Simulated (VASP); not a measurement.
**Ge in VASP: relaxing the cell with several functionals, part 1 of 2**

Where does Ge (diamond) come to rest with r2SCAN, PBEsol and LDA? The results are then set beside those of the unnamed code from the same starts.

Code: VASP 6.6.1. PAW datasets, plane waves, zero pressure. No spin polarisation and no zero-point or thermal motion.

**The experiment to reproduce.**

The values are for bulk germanium in the cubic diamond structure (Fd-3m); all but the Raman line are taken from reference works and serve as general guides rather than fine tests. The room-temperature lattice constant is 0.5658 nm [5] and the density at 298 K is 5.3234 g/cm³ [6]; the two agree to within 0.1%. At room temperature the linear thermal expansion coefficient is 5.8 × 10⁻⁶ /K and the specific heat is 0.31 J/(g K) [7]. The room-temperature elastic constants are C11 = 1.289, C12 = 0.483 and C44 = 0.671, in units of 10¹² dyn/cm² [3]. Coherent inelastic neutron scattering at room temperature puts the zone-centre optical phonon at 9.02 ± 0.02 THz [1]. Micro-Raman scattering with 488 nm excitation gives 301 cm⁻¹ for the same mode in a bulk reference sample [8], which agrees within the neutron uncertainty. At X the neutron frequencies are 2.38 ± 0.02 THz (TA), 7.14 ± 0.02 THz (the degenerate LA/LO mode) and 8.17 ± 0.03 THz (TO) [1]. At L they are 1.87 ± 0.02 THz (TA), 6.63 ± 0.04 THz (LA), 7.27 ± 0.02 THz (the optical mode of L1 symmetry) and 8.55 ± 0.03 THz (TO) [1].

The fundamental gap is indirect, from Γ8 to L6, and magnetotransmission at 1.5 K gives 0.744 ± 0.001 eV [4]. The 1S indirect exciton, measured at 2.1 and 5.1 K, lies at 0.74046 ± 0.00003 eV [4], lower by the exciton binding energy of roughly 4 meV, so it is not itself the band gap. The direct gap at Γ, from magnetoabsorption, is 0.898 ± 0.001 eV at 1.5 K and 0.805 ± 0.001 eV at 293 K [4], a fall of 0.093 eV on warming. Electroreflectance at 10 K gives a valence-band spin-orbit splitting of 0.297 eV [4]. A static calculation without spin-orbit coupling misses the rise of the valence-band top by a third of this splitting, about 0.1 eV, as well as the zero-point lowering of the gaps, and both omissions make its gaps larger. The pressure coefficients are 5 × 10⁻⁶ eV cm²/kgf for the indirect gap and 12 × 10⁻⁶ eV cm²/kgf for the direct gap [9], or about 0.05 and 0.12 eV/GPa. The static dielectric constant at room temperature is 16.0 [7].

Cyclotron and magnetophonon resonance over 30–100 K give electron masses at the L minimum of 0.0807 ± 0.0008 m0 (transverse) and 1.57 ± 0.03 m0 (longitudinal) [2]. At 30 K the electron mass at Γ is 0.0380 ± 0.0005 m0 from piezomagnetoreflectance, and the split-off hole mass is 0.095 ± 0.007 m0 from piezomagnetoabsorption [2]. Cyclotron resonance at 4 K, with the field along [100], [110] and [111] in turn, gives heavy-hole masses of 0.284 ± 0.001, 0.352 ± 0.004 and 0.376 ± 0.001 m0, and light-hole masses of 0.0438 ± 0.0003, 0.0430 ± 0.0003 and 0.0426 ± 0.0002 m0 [2]. These hole masses describe orbits around the field direction, not the band curvature along it.

Sources

[1] a printed reference work, on heat capacities and phonon frequencies of group IV semiconductors
[2] a printed reference work, on effective masses and transport in group IV semiconductors
[3] a printed reference work, on silicon and semiconductor properties for mechanical sensors
[4] a printed reference work, on band gaps and excitons of Group IV semiconductors
[5] a printed reference work, on introduction to compound semiconductors and their properties
[6] a printed reference work, on unit conversions and silicon and germanium properties
[7] a printed reference work, on semiconductor property tables for germanium, silicon, gallium arsenide
[8] "Defect-free high Sn-content GeSn on insulator grown by rapid melting growth" (2016, doi:10.1038/srep38386)
[9] a printed reference work, on pressure dependence of semiconductor energy gaps

The values used for the comparison:

From “Tuning superconductivity in nanosecond laser annealed boron doped Si1-xGex epilayers”, 2024, arxiv:2404.02748, for a bulk crystal of Ge: lattice constant a 5.6578 Å.

The runs below are set against these values where they give the same quantity.

### 1 The structure to begin with

The cell comes from an earlier relaxation with PBE in another program.

The symmetry is Fd-3m (No. 227, cubic); a = 5.761 Å in the conventional setting, 23.91 Å³ an atom. Around Ge lie 4 Ge at 2.49 Å.

Coordinates:

```xyz
2
Lattice="0.0000 2.8807 2.8807 2.8807 0.0000 2.8807 2.8807 2.8807 0.0000" Properties=species:S:1:pos:R:3 pbc="T T T"
Ge    0.0000    0.0000    0.0000
Ge    1.4403    1.4403    1.4403
```

### 2 Relaxing with r2SCAN

Contents of INCAR:

```
ENCUT = 600.000000
SIGMA = 0.020000
EDIFF = 1.00e-07
EDIFFG = -5.00e-03
ALGO = Normal
METAGGA = R2SCAN
PREC = Accurate
IBRION = 2
ISIF = 3
ISMEAR = -1
NBANDS = 21
NELM = 120
NSW = 40
LASPH = .TRUE.
LCHARG = .FALSE.
LWAVE = .FALSE.
LREAL = .FALSE.
```

Contents of KPOINTS:

```
KPOINTS created by Atomic Simulation Environment
0
Gamma
8 8 8
0 0 0
```

Contents of POSCAR:

```
Ge
 1.0000000000000000
    -0.0000000000000000    2.8806946027756952    2.8806946027756952
     2.8806946027756952    0.0000000000000000    2.8806946027756952
     2.8806946027756952    2.8806946027756952    0.0000000000000000
 Ge
   2
Cartesian
  0.0000000000000000 -0.0000000000000000  0.0000000000000000
  1.4403473013878476  1.4403473013878476  1.4403473013878476
```

The run uses the recommended PBE PAW datasets (28 valence electrons a neutral cell).

OSZICAR:

```text
N       E                     dE             d eps       ncg     rms          rms(c)
DAV:   1     0.176723974904E+03    0.17672E+03   -0.16063E+04  1370   0.396E+03
DAV:   2    -0.965712641737E+00   -0.17769E+03   -0.17207E+03  1223   0.653E+02
DAV:   3    -0.293802704407E+02   -0.28415E+02   -0.28218E+02  1413   0.153E+02
DAV:   4    -0.304050103701E+02   -0.10247E+01   -0.10241E+01  1391   0.335E+01
DAV:   5    -0.304225161744E+02   -0.17506E-01   -0.17505E-01  1406   0.477E+00    0.314E+00
DAV:   6    -0.277331440066E+02    0.26894E+01   -0.32712E-01  1294   0.983E+00    0.183E+00
DAV:   7    -0.277191981966E+02    0.13946E-01   -0.93808E-02  1547   0.404E+00    0.261E-01
DAV:   8    -0.277187567262E+02    0.44147E-03   -0.48479E-03  1594   0.114E+00    0.101E-01
DAV:   9    -0.277188603615E+02   -0.10364E-03   -0.76254E-03  1617   0.174E+00    0.653E-02
DAV:  10    -0.277186229614E+02    0.23740E-03   -0.50326E-04  1543   0.403E-01    0.320E-02
DAV:  11    -0.277185399731E+02    0.82988E-04   -0.41532E-04  1725   0.383E-01    0.771E-03
DAV:  12    -0.277185421392E+02   -0.21661E-05   -0.20890E-05  1543   0.709E-02    0.372E-03
DAV:  13    -0.277185467877E+02   -0.46485E-05   -0.10341E-06  1359   0.108E-02    0.111E-03
DAV:  14    -0.277185471045E+02   -0.31685E-06   -0.81769E-08   794   0.486E-03    0.970E-04
DAV:  15    -0.277185464168E+02    0.68775E-06   -0.25339E-08   694   0.216E-03    0.657E-05
DAV:  16    -0.277185463517E+02    0.65142E-07   -0.69651E-09   644   0.144E-03
   1 F= -.27718546E+02 E0= -.27718471E+02  d E =-.277185E+02
       N       E                     dE             d eps       ncg     rms          rms(c)
DAV:   1    -0.288406119530E+02   -0.11221E+01   -0.13051E+01  1684   0.644E+01    0.633E+00
DAV:   2    -0.280242235545E+02    0.81639E+00   -0.97480E-01  1607   0.213E+01    0.314E+00
DAV:   3    -0.277547119651E+02    0.26951E+00   -0.35071E-01  1635   0.106E+01    0.812E-01
DAV:   4    -0.277360410542E+02    0.18671E-01   -0.37332E-02  1595   0.358E+00    0.195E-01
DAV:   5    -0.277358427469E+02    0.19831E-03   -0.12620E-03  1584   0.564E-01    0.102E-01
DAV:   6    -0.277358050361E+02    0.37711E-04   -0.86477E-05  1437   0.121E-01    0.533E-03
DAV:   7    -0.277358056617E+02   -0.62560E-06   -0.45616E-06  1854   0.306E-02    0.382E-03
DAV:   8    -0.277358023866E+02    0.32752E-05   -0.10316E-06  1570   0.183E-02    0.966E-04
DAV:   9    -0.277358028458E+02   -0.45921E-06   -0.13576E-08   789   0.126E-03    0.655E-05
DAV:  10    -0.277358028616E+02   -0.15812E-07   -0.23893E-09   624   0.538E-04
   2 F= -.27735803E+02 E0= -.27735803E+02  d E =-.172565E-01
       N       E                     dE             d eps       ncg     rms          rms(c)
DAV:   1    -0.278031066773E+02   -0.67304E-01   -0.84533E-01  1689   0.183E+01    0.150E+00
DAV:   2    -0.277554641561E+02    0.47643E-01   -0.53657E-02  1592   0.460E+00    0.765E-01
DAV:   3    -0.277390458847E+02    0.16418E-01   -0.24804E-02  1634   0.273E+00    0.174E-01
DAV:   4    -0.277380760464E+02    0.96984E-03   -0.25733E-03  1585   0.983E-01    0.456E-02
DAV:   5    -0.277380866438E+02   -0.10597E-04   -0.13838E-04  1584   0.207E-01    0.296E-02
DAV:   6    -0.277381028061E+02   -0.16162E-04   -0.17213E-05  1537   0.830E-02    0.129E-03
DAV:   7    -0.277381031148E+02   -0.30875E-06   -0.60152E-07  1359   0.997E-03    0.628E-04
DAV:   8    -0.277381035358E+02   -0.42100E-06   -0.28419E-08   833   0.235E-03    0.292E-04
DAV:   9    -0.277381033786E+02    0.15722E-06   -0.36639E-09   609   0.726E-04    0.198E-05
DAV:  10    -0.277381033770E+02    0.16189E-08   -0.49578E-10   609   0.297E-04
   3 F= -.27738103E+02 E0= -.27738103E+02  d E =-.195570E-01
```

OUTCAR, selected sections:

```text
k-points           NKPTS =     29   k-points in BZ     NKDIM =     29   number of bands    NBANDS=     21

   NELECT =      28.0000    total number of electrons

   dimension x,y,z NGX =    36 NGY =   36 NGZ =   36
   dimension x,y,z NGXF=    72 NGYF=   72 NGZF=   72

  energy-cutoff  :      600.00
  volume of cell :       45.69
      direct lattice vectors                 reciprocal lattice vectors
     0.000000000  2.837367907  2.837367907    -0.176219657  0.176219657  0.176219657
     2.837367907 -0.000000000  2.837367907     0.176219657 -0.176219657  0.176219657
     2.837367907  2.837367907  0.000000000     0.176219657  0.176219657 -0.176219657

 k-points in reciprocal lattice and weights: KPOINTS created by Atomic Simulation Env
   0.00000000  0.00000000  0.00000000       0.002
   0.12500000  0.00000000  0.00000000       0.016
   0.25000000  0.00000000  0.00000000       0.016
   0.37500000  0.00000000  0.00000000       0.016
   0.50000000  0.00000000  0.00000000       0.008
   0.12500000  0.12500000  0.00000000       0.012
   0.25000000  0.12500000  0.00000000       0.047
   0.37500000  0.12500000  0.00000000       0.047
[... 21 more k-points ...]

 E-fermi :   4.8848

 k-point     1 :       0.0000    0.0000    0.0000
  band No.  band energies     occupation
      1     -20.7674      2.00000
      2     -20.7674      2.00000
      3     -20.7674      2.00000
      4     -20.7288      2.00000
      5     -20.7288      2.00000
      6     -20.5161      2.00000
      7     -20.5161      2.00000
      8     -20.5161      2.00000
      9     -20.4971      2.00000
     10     -20.4971      2.00000
     11      -8.5186      2.00000
     12       4.7146      1.99960
     13       4.7147      1.99960
     14       4.7147      1.99960
     15       5.0336      0.00117
     16       7.4245      0.00000
     17       7.4246      0.00000
     18       7.4246      0.00000
     19      11.7511      0.00000
     20      14.6260      0.00000
     21      14.6260      0.00000

 k-point     2 :       0.1250    0.0000    0.0000
  band No.  band energies     occupation
      1     -20.7756      2.00000
      2     -20.7756      2.00000
      3     -20.7649      2.00000
      4     -20.7171      2.00000
      5     -20.7171      2.00000
      6     -20.5262      2.00000
      7     -20.5262      2.00000
      8     -20.5191      2.00000
      9     -20.4888      2.00000
     10     -20.4888      2.00000
     11      -8.3206      2.00000
     12       2.3618      2.00000
     13       4.3663      2.00000
     14       4.3664      2.00000
     15       5.9772      0.00000
     16       7.8922      0.00000
     17       7.8922      0.00000
     18       8.4647      0.00000
     19      12.6599      0.00000
     20      13.7559      0.00000
     21      13.7560      0.00000

 k-point     3 :       0.2500    0.0000    0.0000
  band No.  band energies     occupation
      1     -20.7859      2.00000
      2     -20.7858      2.00000
      3     -20.7587      2.00000
      4     -20.6994      2.00000
      5     -20.6994      2.00000
      6     -20.5390      2.00000
      7     -20.5390      2.00000
      8     -20.5263      2.00000
      9     -20.4795      2.00000
     10     -20.4795      2.00000
     11      -7.7461      2.00000
     12      -0.1090      2.00000
     13       3.7937      2.00000
     14       3.7938      2.00000
     15       5.6171      0.00000
     16       8.5623      0.00000
     17       8.5623      0.00000
     18      10.7493      0.00000
     19      13.3197      0.00000
     20      13.5093      0.00000
     21      13.5093      0.00000

[... the tables of k-points 4 to 29 left out ...]

  Total        0.0074227      0.0074227      0.0074227     -0.0000000      0.0000000     -0.0000000
  in kB        0.2603129      0.2603129      0.2603129     -0.0000000      0.0000000     -0.0000000
  external PRESSURE =       0.2603129 kB  Pullay stress =       0.0000000 kB

 POSITION                                       TOTAL-FORCE (eV/Angst)
 -----------------------------------------------------------------------------------
      0.00000     -0.00000      0.00000         0.000000      0.000000      0.000000
      1.41868      1.41868      1.41868        -0.000000     -0.000000     -0.000000
 -----------------------------------------------------------------------------------
    total drift:                                0.000000      0.000000      0.000000

  FREE ENERGIE OF THE ION-ELECTRON SYSTEM (eV)
  ---------------------------------------------------
  free  energy   TOTEN  =       -27.7381033770 eV

  energy  without entropy=      -27.7381025196  energy(sigma->0) =      -27.73810295
```

CONTCAR

```
Ge
   1.00000000000000
     0.0000000000000000    2.8373679068716817    2.8373679068716817
     2.8373679068716817   -0.0000000000000000    2.8373679068716817
     2.8373679068716817    2.8373679068716817    0.0000000000000000
  Ge
     2
Direct
     0.0000000000000000    0.0000000000000000    0.0000000000000000
     0.2500000000000000    0.2500000000000000    0.2500000000000000

  0.00000000E+00  0.00000000E+00  0.00000000E+00
  0.00000000E+00  0.00000000E+00  0.00000000E+00
```

|  | before | after | change |
| --- | --- | --- | --- |
| a (Å) | 5.761 | 5.675 | -1.50 % |
| volume (Å³/atom) | 23.905 | 22.843 | -4.44 % |
| shortest distance (Å) | 2.495 | 2.457 | -1.50 % |
| space group | Fd-3m | Fd-3m | same |

### 3 Relaxing with PBEsol

Changes to INCAR since step 2:

```diff
@@ -4,4 +4,3 @@
 EDIFFG = -5.00e-03
-ALGO = Normal
-METAGGA = R2SCAN
+GGA = PS
 PREC = Accurate
```

KPOINTS is that of step 2.

POSCAR is that of step 2.

OSZICAR:

```text
N       E                     dE             d eps       ncg     rms          rms(c)
DAV:   1     0.191997190461E+03    0.19200E+03   -0.15674E+04  1370   0.385E+03
DAV:   2     0.187857671593E+02   -0.17321E+03   -0.16776E+03  1223   0.634E+02
DAV:   3    -0.896542906848E+01   -0.27751E+02   -0.27550E+02  1413   0.150E+02
DAV:   4    -0.995853796826E+01   -0.99311E+00   -0.99251E+00  1396   0.326E+01
DAV:   5    -0.997515255345E+01   -0.16615E-01   -0.16614E-01  1383   0.461E+00    0.303E+00
DAV:   6    -0.988628072698E+01    0.88872E-01   -0.32209E-02  1642   0.231E+00    0.173E+00
DAV:   7    -0.984350585443E+01    0.42775E-01   -0.51639E-02  1368   0.241E+00    0.153E-01
DAV:   8    -0.984441194241E+01   -0.90609E-03   -0.64525E-03  1347   0.118E+00    0.467E-02
DAV:   9    -0.984451832747E+01   -0.10639E-03   -0.29253E-04  1504   0.278E-01    0.122E-02
DAV:  10    -0.984453585255E+01   -0.17525E-04   -0.27383E-05  1323   0.490E-02    0.520E-03
DAV:  11    -0.984453678096E+01   -0.92841E-06   -0.74196E-06  1670   0.449E-02    0.204E-03
DAV:  12    -0.984453641314E+01    0.36782E-06   -0.13688E-06  1630   0.221E-02    0.296E-04
DAV:  13    -0.984453637265E+01    0.40484E-07   -0.28939E-08   882   0.201E-03
   1 F= -.98445364E+01 E0= -.98443887E+01  d E =-.984454E+01
       N       E                     dE             d eps       ncg     rms          rms(c)
DAV:   1    -0.109851299561E+02   -0.11406E+01   -0.13547E+01  1684   0.644E+01    0.636E+00
DAV:   2    -0.101396383537E+02    0.84549E+00   -0.11286E+00  1612   0.226E+01    0.308E+00
DAV:   3    -0.988215452239E+01    0.25748E+00   -0.33557E-01  1635   0.101E+01    0.821E-01
DAV:   4    -0.986223978008E+01    0.19915E-01   -0.39374E-02  1579   0.357E+00    0.192E-01
DAV:   5    -0.986175890723E+01    0.48087E-03   -0.13856E-03  1475   0.626E-01    0.958E-02
DAV:   6    -0.986178118043E+01   -0.22273E-04   -0.64211E-05  1323   0.806E-02    0.296E-03
DAV:   7    -0.986178201571E+01   -0.83528E-06   -0.25100E-06  1698   0.259E-02    0.165E-03
DAV:   8    -0.986178199490E+01    0.20809E-07   -0.53843E-07  1348   0.115E-02
   2 F= -.98617820E+01 E0= -.98617020E+01  d E =-.172456E-01
       N       E                     dE             d eps       ncg     rms          rms(c)
DAV:   1    -0.992313112471E+01   -0.61349E-01   -0.78797E-01  1684   0.173E+01    0.143E+00
DAV:   2    -0.987877907149E+01    0.44352E-01   -0.55215E-02  1597   0.461E+00    0.711E-01
DAV:   3    -0.986467089126E+01    0.14108E-01   -0.21719E-02  1629   0.250E+00    0.164E-01
DAV:   4    -0.986366311624E+01    0.10078E-02   -0.26788E-03  1558   0.983E-01    0.356E-02
DAV:   5    -0.986364619702E+01    0.16919E-04   -0.17733E-04  1517   0.251E-01    0.258E-02
DAV:   6    -0.986364459685E+01    0.16002E-05   -0.11246E-05  1576   0.583E-02    0.131E-03
DAV:   7    -0.986364442900E+01    0.16785E-06   -0.71027E-07  1491   0.127E-02    0.430E-04
DAV:   8    -0.986364445641E+01   -0.27409E-07   -0.55908E-08   824   0.427E-03
   3 F= -.98636445E+01 E0= -.98635546E+01  d E =-.191081E-01
```

Parts of OUTCAR:

```text
k-points           NKPTS =     29   k-points in BZ     NKDIM =     29   number of bands    NBANDS=     21

   NELECT =      28.0000    total number of electrons

   dimension x,y,z NGX =    36 NGY =   36 NGZ =   36
   dimension x,y,z NGXF=    72 NGYF=   72 NGZF=   72

  energy-cutoff  :      600.00
  volume of cell :       45.66
      direct lattice vectors                 reciprocal lattice vectors
    -0.000000000  2.836842829  2.836842829    -0.176252274  0.176252274  0.176252274
     2.836842829  0.000000000  2.836842829     0.176252274 -0.176252274  0.176252274
     2.836842829  2.836842829 -0.000000000     0.176252274  0.176252274 -0.176252274

 k-points in reciprocal lattice and weights: KPOINTS created by Atomic Simulation Env
   0.00000000  0.00000000  0.00000000       0.002
   0.12500000  0.00000000  0.00000000       0.016
   0.25000000  0.00000000  0.00000000       0.016
   0.37500000  0.00000000  0.00000000       0.016
   0.50000000  0.00000000  0.00000000       0.008
   0.12500000  0.12500000  0.00000000       0.012
   0.25000000  0.12500000  0.00000000       0.047
   0.37500000  0.12500000  0.00000000       0.047
[... 21 more k-points ...]

 E-fermi :   4.7952

 k-point     1 :       0.0000    0.0000    0.0000
  band No.  band energies     occupation
      1     -19.9679      2.00000
      2     -19.9679      2.00000
      3     -19.9679      2.00000
      4     -19.9320      2.00000
      5     -19.9320      2.00000
      6     -19.7244      2.00000
      7     -19.7244      2.00000
      8     -19.7244      2.00000
      9     -19.7116      2.00000
     10     -19.7116      2.00000
     11      -7.9501      2.00000
     12       4.7002      1.98282
     13       4.7828      1.29994
     14       4.7828      1.29990
     15       4.7828      1.29990
     16       7.3102      0.00000
     17       7.3102      0.00000
     18       7.3102      0.00000
     19      10.9817      0.00000
     20      14.2388      0.00000
     21      14.2388      0.00000

 k-point     2 :       0.1250    0.0000    0.0000
  band No.  band energies     occupation
      1     -19.9758      2.00000
      2     -19.9758      2.00000
      3     -19.9654      2.00000
      4     -19.9208      2.00000
      5     -19.9208      2.00000
      6     -19.7363      2.00000
      7     -19.7363      2.00000
      8     -19.7273      2.00000
      9     -19.7014      2.00000
     10     -19.7014      2.00000
     11      -7.7609      2.00000
     12       2.3996      2.00000
     13       4.4494      2.00000
     14       4.4494      2.00000
     15       5.7479      0.00000
     16       7.7561      0.00000
     17       7.7561      0.00000
     18       8.2068      0.00000
     19      11.9324      0.00000
     20      13.3063      0.00000
     21      13.3063      0.00000

 k-point     3 :       0.2500    0.0000    0.0000
  band No.  band energies     occupation
      1     -19.9857      2.00000
      2     -19.9857      2.00000
      3     -19.9593      2.00000
      4     -19.9039      2.00000
      5     -19.9039      2.00000
      6     -19.7499      2.00000
      7     -19.7499      2.00000
      8     -19.7344      2.00000
      9     -19.6913      2.00000
     10     -19.6913      2.00000
     11      -7.2119      2.00000
     12       0.0565      2.00000
     13       3.9054      2.00000
     14       3.9054      2.00000
     15       5.3734      0.00000
     16       8.3822      0.00000
     17       8.3822      0.00000
     18      10.3082      0.00000
     19      12.6180      0.00000
     20      13.0505      0.00000
     21      13.0505      0.00000

[... the tables of k-points 4 to 29 left out ...]

  Total        0.0037264      0.0037264      0.0037264     -0.0000000      0.0000000     -0.0000000
  in kB        0.1307568      0.1307568      0.1307568     -0.0000000      0.0000000     -0.0000000
  external PRESSURE =       0.1307568 kB  Pullay stress =       0.0000000 kB

 POSITION                                       TOTAL-FORCE (eV/Angst)
 -----------------------------------------------------------------------------------
      0.00000      0.00000      0.00000        -0.000000     -0.000000     -0.000000
      1.41842      1.41842      1.41842         0.000000      0.000000      0.000000
 -----------------------------------------------------------------------------------
    total drift:                                0.000000      0.000000      0.000000

  FREE ENERGIE OF THE ION-ELECTRON SYSTEM (eV)
  ---------------------------------------------------
  free  energy   TOTEN  =        -9.8636444564 eV

  energy  without entropy=       -9.8634648202  energy(sigma->0) =       -9.86355464
```

CONTCAR

```
Ge
   1.00000000000000
    -0.0000000000000000    2.8368428286091167    2.8368428286091167
     2.8368428286091167    0.0000000000000000    2.8368428286091167
     2.8368428286091167    2.8368428286091167   -0.0000000000000000
  Ge
     2
Direct
     0.0000000000000000    0.0000000000000000    0.0000000000000000
     0.2500000000000000    0.2500000000000000    0.2500000000000000

  0.00000000E+00  0.00000000E+00  0.00000000E+00
  0.00000000E+00  0.00000000E+00  0.00000000E+00
```

|  | before | after | change |
| --- | --- | --- | --- |
| a (Å) | 5.761 | 5.674 | -1.52 % |
| volume (Å³/atom) | 23.905 | 22.830 | -4.50 % |
| shortest distance (Å) | 2.495 | 2.457 | -1.52 % |
| space group | Fd-3m | Fd-3m | same |

(Continued in part 2 of 2.)
